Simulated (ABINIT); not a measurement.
# TaSe2 (P-3m1) in ABINIT: convergence with pawecutdg

Aim: find how far pawecutdg must go before the results for TaSe2 settle, at PBE. This setting moves, with any that are tied to it; all else stays.

All numbers are computed with ABINIT 10.8.3 (patched build); they aren't measurements. Logs are shortened: lines on timing, memory, paths and dates and some standing lists are left out, and cuts for length are marked. The log counts tension as positive stress, the text compression.

### 1 Starting point

The structure is trigonal, space group P-3m1 (No. 164). Conventional cell: a = 3.510 Å, b = 3.510 Å, c = 6.600 Å, α = 90.00°, β = 90.00°, γ = 120.00°. Ta (site symmetry -3m) is surrounded by 6 Se at 2.60 Å. Se (site symmetry 3m) is surrounded by 3 Ta at 2.60 Å.

The cell is a database's computed one.

### 2 With pawecutdg 19 Ha

Input file run.abi:

```
# Pseudopotentials
pp_dirpath "./"
pseudos "Ta.GGA_PBE-JTH.xml, Se.GGA_PBE-JTH.xml"

# Structure
acell 3*1.0 Angstrom
rprim
     3.5098476785     0.0000000000     0.0000000000
    -1.7549238393     3.0396172530     0.0000000000
     0.0000000000     0.0000000000     6.5995988500
ntypat 2
znucl 73 34
natom 3
typat 1 2 2
xred
     0.0000000000     0.0000000000     0.0000000000
     0.3333333333     0.6666666667     0.2466072700
     0.6666666667     0.3333333333     0.7533927300

# Plane-wave basis
ecut 19.0
pawecutdg 19.0
pawxcdev 0

# k points
kptopt 1
ngkpt 9 9 4
nshiftk 1
shiftk 0.0 0.0 0.0

# Exchange and correlation
ixc 11

# Bands and occupations
nband 17
occopt 7
tsmear 0.05 eV

# SCF cycle
nstep 100
tolvrs 1.0e-9

# Output
iomode 3
prtwf 0
prtden 0
prteig 0
prtebands 0
enunit 2
```

Potentials or basis: JTH PAW PBE v2.0.

Launch:

```console
> abinit run.abi > log 2>&1
```

run.abo:

```text
.Version 10.8.3 of ABINIT
 Symmetries : space group P-3 m 1 (#164); Bravais hP (primitive hexag.)
================================================================================
 Values of the parameters that define the memory need of the present run
     intxc =       0    ionmov =       0      iscf =      17    lmnmax =      18
     lnmax =       6     mgfft =      50  mpssoang =       3    mqgrid =    3001
     natom =       3  nloc_mem =       2    nspden =       1   nspinor =       1
    nsppol =       1      nsym =      12    n1xccc =       1    ntypat =       2
    occopt =       7   xclevel =       2
       mpw =        1902          nfft =       45000          nkpt =          43
 PAW method is used; the additional fine FFT grid is defined by:
   mgfftf=        50    nfftf =     45000
================================================================================
================================================================================

--------------------------------------------------------------------------------
------------- Echo of variables that govern the present computation ------------
--------------------------------------------------------------------------------
 -outvars: echo values of preprocessed input variables --------
            acell      1.8897261259E+00  1.8897261259E+00  1.8897261259E+00 Bohr
              amu      1.80947900E+02  7.89600000E+01
             ecut      1.90000000E+01 Hartree
           enunit           2
              ixc          11
         kptrlatt        9    0    0      0    9    0      0    0    4
          kptrlen      4.98857375E+01
            natom           3
            nband          17
            ngfft          30      30      50
          ngfftdg          30      30      50
             nkpt          43
            nstep         100
             nsym          12
           ntypat           2
           occopt           7
        pawecutdg      1.90000000E+01 Hartree
         pawxcdev           0
           prtden           0
        prtebands           0
           prteig           0
            prtwf           0
            rprim      3.5098476785E+00  0.0000000000E+00  0.0000000000E+00
                      -1.7549238393E+00  3.0396172530E+00  0.0000000000E+00
                       0.0000000000E+00  0.0000000000E+00  6.5995988500E+00
          spgroup         164
           tolvrs      1.00000000E-09
           tsmear      1.83746611E-03 Hartree
            typat      1  2  2
           useylm           1
           xangst      0.0000000000E+00  0.0000000000E+00  0.0000000000E+00
                      -3.3333361594E-11  2.0264115020E+00  1.6275090555E+00
                       1.7549238392E+00  1.0132057510E+00  4.9720897945E+00
            xcart      0.0000000000E+00  0.0000000000E+00  0.0000000000E+00
                      -6.2990924268E-11  3.8293627572E+00  3.0755463823E+00
                       3.3163254280E+00  1.9146813786E+00  9.3958879850E+00
             xred      0.0000000000E+00  0.0000000000E+00  0.0000000000E+00
                       3.3333333333E-01  6.6666666667E-01  2.4660727000E-01
                       6.6666666667E-01  3.3333333333E-01  7.5339273000E-01
            znucl       73.00000   34.00000

================================================================================

 chkinp: Checking input parameters for consistency.

================================================================================
== DATASET  1 ==================================================================

--- !DatasetInfo
iteration_state: {dtset: 1, }
dimensions: {natom: 3, nkpt: 43, mband: 17, nsppol: 1, nspinor: 1, nspden: 1, mpw: 1902, }
cutoff_energies: {ecut:  19.0, pawecutdg:  19.0, }
electrons: {nelect:   2.50000000E+01, charge:   0.00000000E+00, occopt:   7.00000000E+00, tsmear:   1.83746611E-03, }
meta: {optdriver: 0, ionmov: 0, optcell: 0, iscf: 17, paral_kgb: 0, }
...

[... 111 lines left out ...]
 ----iterations are completed or convergence reached----

 Mean square residual over all n,k,spin=   97.422E-08; max=  55.219E-05
 reduced coordinates (array xred) for    3 atoms
       0.000000000000      0.000000000000      0.000000000000
       0.333333333333      0.666666666667      0.246607270000
       0.666666666667      0.333333333333      0.753392730000
 rms dE/dt=  3.4069E-02; max dE/dt=  7.2271E-02; dE/dt below (all hartree)
    1       0.000000000000      0.000000000000      0.000000000000
    2       0.000000000000      0.000000000000     -0.072270529851
    3       0.000000000000      0.000000000000      0.072270529851

 cartesian coordinates (angstrom) at end:
    1      0.00000000000000     0.00000000000000     0.00000000000000
    2     -0.00000000003333     2.02641150200000     1.62750905549364
    3      1.75492383923333     1.01320575100000     4.97208979450636

 cartesian forces (hartree/bohr) at end:
    1     -0.00000000000000    -0.00000000000000    -0.00000000000000
    2     -0.00000000000000    -0.00000000000000     0.00579488515289
    3     -0.00000000000000    -0.00000000000000    -0.00579488515289
 frms,max,avg= 2.7317351E-03 5.7948852E-03   0.000E+00  0.000E+00  0.000E+00 h/b

 cartesian forces (eV/Angstrom) at end:
    1     -0.00000000000000    -0.00000000000000    -0.00000000000000
    2     -0.00000000000000    -0.00000000000000     0.29798497555180
    3     -0.00000000000000    -0.00000000000000    -0.29798497555180
 frms,max,avg= 1.4047146E-01 2.9798498E-01   0.000E+00  0.000E+00  0.000E+00 e/A
 length scales=  1.889726125908  1.889726125908  1.889726125908 bohr
              =  1.000000000000  1.000000000000  1.000000000000 angstroms
 Fermi (or HOMO) energy (hartree) =   0.03825   Average Vxc (hartree)=  -0.37173
 Eigenvalues (hartree) for nkpt=  43  k points:
 kpt#   1, nband= 17, wtk=  0.00309, kpt=  0.0000  0.0000  0.0000 (reduced coord)
  -2.49420   -1.26036   -1.26036   -1.25862   -0.50040   -0.45056   -0.19517   -0.08045
  -0.08045   -0.01042    0.03312    0.03312    0.03692    0.04414    0.04414    0.18086
   0.18639
      occupation numbers for kpt#   1
   2.00000    2.00000    2.00000    2.00000    2.00000    2.00000    2.00000    2.00000
   2.00000    2.00000    1.99992    1.99992    1.69224    0.00001    0.00001    0.00000
   0.00000
 prteigrs : prtvol=0 or 1, do not print more k-points.

 Fermi (or HOMO) energy (eV) =   1.04076   Average Vxc (eV)= -10.11542
 Eigenvalues (   eV  ) for nkpt=  43  k points:
 kpt#   1, nband= 17, wtk=  0.00309, kpt=  0.0000  0.0000  0.0000 (reduced coord)
 -67.87061  -34.29612  -34.29612  -34.24885  -13.61646  -12.26045   -5.31095   -2.18917
  -2.18917   -0.28357    0.90133    0.90133    1.00470    1.20115    1.20115    4.92132
   5.07184
 prteigrs : prtvol=0 or 1, do not print more k-points.

--- !EnergyTerms
iteration_state     : {dtset: 1, }
comment             : Components of total free energy in Hartree
kinetic             :  1.27463654000446E+01
hartree             :  2.33168388155407E+01
xc                  : -2.07947664534630E+01
Ewald energy        : -4.98299287856034E+01
psp_core            :  7.32933950536117E+00
local_psp           : -4.16104133476017E+01
PAW spherical_terms : -9.37242290489290E+00
internal            : -7.82149877706144E+01
'-kT*entropy'       : -1.41893825117712E-04
total_energy        : -7.82151296644395E+01
total_energy_eV     : -2.12834210357855E+03
...

--- !EnergyTermsDC
iteration_state     : {dtset: 1, }
comment             : '"Double-counting" decomposition of free energy'
band_energy         : -1.54697890357198E+01
Ewald energy        : -4.98299287856034E+01
psp_core            :  7.32933950536117E+00
xc_dc               : -3.29297409738263E+01
PAW spherical_terms :  1.26851319677155E+01
internal            : -7.82149873220727E+01
'-kT*entropy'       : -1.41893825117712E-04
total_energy_dc     : -7.82151292158979E+01
total_energy_dc_eV  : -2.12834209137311E+03
...

--- !EnergyTermsWithPAWCore
iteration_state     : {dtset: 1, }
comment             : 'Components of total free energy, including PAW core contributions'
Total energy        : -2.04651879541572E+04
Total energy DC     : -2.04651879537086E+04
Total energy (eV)   : -5.56886134017168E+05
Total energy DC (eV): -5.56886134004963E+05
...

 Cartesian components of stress tensor (hartree/bohr^3)
  sigma(1 1)= -2.79242955E-05  sigma(3 2)=  0.00000000E+00
  sigma(2 2)= -2.79242955E-05  sigma(3 1)=  0.00000000E+00
  sigma(3 3)= -1.01900236E-04  sigma(2 1)=  2.53282572E-13

-Cartesian components of stress tensor (GPa)         [Pressure=  1.5470E+00 GPa]
- sigma(1 1)= -8.21561138E-01  sigma(3 2)=  0.00000000E+00
- sigma(2 2)= -8.21561139E-01  sigma(3 1)=  0.00000000E+00
- sigma(3 3)= -2.99800845E+00  sigma(2 1)=  7.45183053E-09

== END DATASET(S) ==============================================================
================================================================================

 -outvars: echo values of variables after computation  --------
            acell      1.8897261259E+00  1.8897261259E+00  1.8897261259E+00 Bohr
           etotal     -7.8215129216E+01
            fcart     -0.0000000000E+00 -0.0000000000E+00 -0.0000000000E+00
                      -0.0000000000E+00 -0.0000000000E+00  5.7948851529E-03
                      -0.0000000000E+00 -0.0000000000E+00 -5.7948851529E-03
            rprim      3.5098476785E+00  0.0000000000E+00  0.0000000000E+00
                      -1.7549238393E+00  3.0396172530E+00  0.0000000000E+00
                       0.0000000000E+00  0.0000000000E+00  6.5995988500E+00
           strten     -2.7924295490E-05 -2.7924295542E-05 -1.0190023606E-04
                       0.0000000000E+00  0.0000000000E+00  2.5328257155E-13
           xangst      0.0000000000E+00  0.0000000000E+00  0.0000000000E+00
                      -3.3333361594E-11  2.0264115020E+00  1.6275090555E+00
                       1.7549238392E+00  1.0132057510E+00  4.9720897945E+00
             xred      0.0000000000E+00  0.0000000000E+00  0.0000000000E+00
                       3.3333333333E-01  6.6666666667E-01  2.4660727000E-01
                       6.6666666667E-01  3.3333333333E-01  7.5339273000E-01
 Calculation completed.
```

Run time: 57 s. Hardware: 1 thread of Arm Neoverse V1, shared host; peak memory 0.14 GiB.

Results:

* Free energy: -2128.3421 eV
* Pressure: 1.5 GPa
* Largest force: 0.298 eV/Å
* Band gap on the k mesh: none (metal or under the smearing width)
* Valence electrons inside the program's atomic spheres: Ta 10.46; Se 4.02

### 3 With pawecutdg 22.8

run.abi, as its differences from that of step 2:

```diff
@@ -21,3 +21,3 @@
 ecut 19.0
-pawecutdg 19.0
+pawecutdg 22.8
 pawxcdev 0
```

Potentials or basis: JTH PAW PBE v2.0.

Launch:

```console
> abinit run.abi > log 2>&1
```

Run time: 57 s. Hardware: 1 thread of Arm Neoverse V1, shared host; peak memory 0.14 GiB.

Results (log left out):

* Free energy: -2128.3440 eV
* Pressure: 1.1 GPa
* Largest force: 0.294 eV/Å
* Band gap on the k mesh: none (metal or under the smearing width)
* Valence electrons inside the program's atomic spheres: Ta 10.49; Se 4.01

### 4 With pawecutdg 28.5

run.abi, as its differences from that of step 3:

```diff
@@ -21,3 +21,3 @@
 ecut 19.0
-pawecutdg 22.8
+pawecutdg 28.5
 pawxcdev 0
```

Launch:

```console
> abinit run.abi > log 2>&1
```

Run time: 58 s. Hardware: 1 thread of Arm Neoverse V1, shared host; peak memory 0.14 GiB.

The run converged. Its results:

```yaml
Free_energy: -2128.3349 eV
Pressure: 1.2 GPa
Largest_force: 0.308 eV/Å
Band_gap_on_the_k_mesh: none (metal or under the smearing width)
Valence_electrons_inside_the_program's_atomic_spheres: Ta 10.47; Se 4.01
```

### 5 With pawecutdg 34.2

run.abi, as its differences from that of step 4:

```diff
@@ -21,3 +21,3 @@
 ecut 19.0
-pawecutdg 28.5
+pawecutdg 34.2
 pawxcdev 0
```

Launch:

```console
> abinit run.abi > log 2>&1
```

It took 61 s on 1 thread of Arm Neoverse V1, shared host; peak memory 0.15 GiB.

The run converged. Its results:

| Property | Result |
| --- | --- |
| Free energy | -2128.3390 eV |
| Pressure | 1.2 GPa |
| Largest force | 0.307 eV/Å |
| Band gap on the k mesh | none (metal or under the smearing width) |
| Valence electrons inside the program's atomic spheres | Ta 10.48; Se 4.00 |

### 6 With pawecutdg 41.8

run.abi, as its differences from that of step 5:

```diff
@@ -21,3 +21,3 @@
 ecut 19.0
-pawecutdg 34.2
+pawecutdg 41.8
 pawxcdev 0
```

Potentials or basis: JTH PAW PBE v2.0.

Launch:

```console
> abinit run.abi > log 2>&1
```

Wall time 62 s (1 thread of Arm Neoverse V1, shared host); peak memory 0.15 GiB.

The run converged. Its results:

```
Free energy                                           : -2128.3346 eV
Pressure                                              : 1.2 GPa
Largest force                                         : 0.307 eV/Å
Band gap on the k mesh                                : none (metal or under the smearing width)
Valence electrons inside the program's atomic spheres : Ta 10.48; Se 4.02
```

### 7 With pawecutdg 51.3

run.abi, as its differences from that of step 6:

```diff
@@ -21,3 +21,3 @@
 ecut 19.0
-pawecutdg 41.8
+pawecutdg 51.3
 pawxcdev 0
```

Launch:

```console
> abinit run.abi > log 2>&1
```

Wall time 61 s (1 thread of Arm Neoverse V1, shared host); peak memory 0.17 GiB.

The run converged. Its results:

* Free energy: -2128.3341 eV
* Pressure: 1.2 GPa
* Largest force: 0.307 eV/Å
* Band gap on the k mesh: none (metal or under the smearing width)
* Valence electrons inside the program's atomic spheres: Ta 10.47; Se 4.01

### 8 With pawecutdg 62.7

run.abi, as its differences from that of step 7:

```diff
@@ -21,3 +21,3 @@
 ecut 19.0
-pawecutdg 51.3
+pawecutdg 62.7
 pawxcdev 0
```

Launch:

```console
> abinit run.abi > log 2>&1
```

Wall time 61 s (1 thread of Arm Neoverse V1, shared host); peak memory 0.18 GiB.

Results (log left out):

```yaml
Free_energy: -2128.3343 eV
Pressure: 1.2 GPa
Largest_force: 0.307 eV/Å
Band_gap_on_the_k_mesh: none (metal or under the smearing width)
Valence_electrons_inside_the_program's_atomic_spheres: Ta 10.47; Se 4.01
```

### 9 Summary

| pawecutdg | energy less the tightest run, at zero smearing (meV/atom) | pressure (GPa) | largest force (eV/Å) | SCF cycles | CPU time (s) | peak memory (GiB) |
| --- | --- | --- | --- | --- | --- | --- |
| 19 Ha | -2.59 | 1.55 | 0.298 | 14 | 57 | 0.14 |
| 22.8 | -3.23 | 1.11 | 0.294 | 14 | 57 | 0.14 |
| 28.5 | -0.20 | 1.24 | 0.308 | 14 | 58 | 0.14 |
| 34.2 | -1.56 | 1.23 | 0.307 | 15 | 61 | 0.15 |
| 41.8 | -0.09 | 1.16 | 0.307 | 15 | 62 | 0.15 |
| 51.3 | 0.07 | 1.20 | 0.307 | 15 | 61 | 0.17 |
| 62.7 | 0.00 | 1.22 | 0.307 | 15 | 61 | 0.18 |

Against the tightest run, the energy stays within 1 meV/atom from 41.8 on; the pressure stays within 0.1 GPa from 28.5 on; the largest force stays within 0.005 eV/Å from 28.5 on. The tightest run that finished is the yardstick and may itself not be fully converged.

Caveats: this functional lacks dispersion, which binds the layers, so the pressure and a relaxed spacing across them are unreliable.
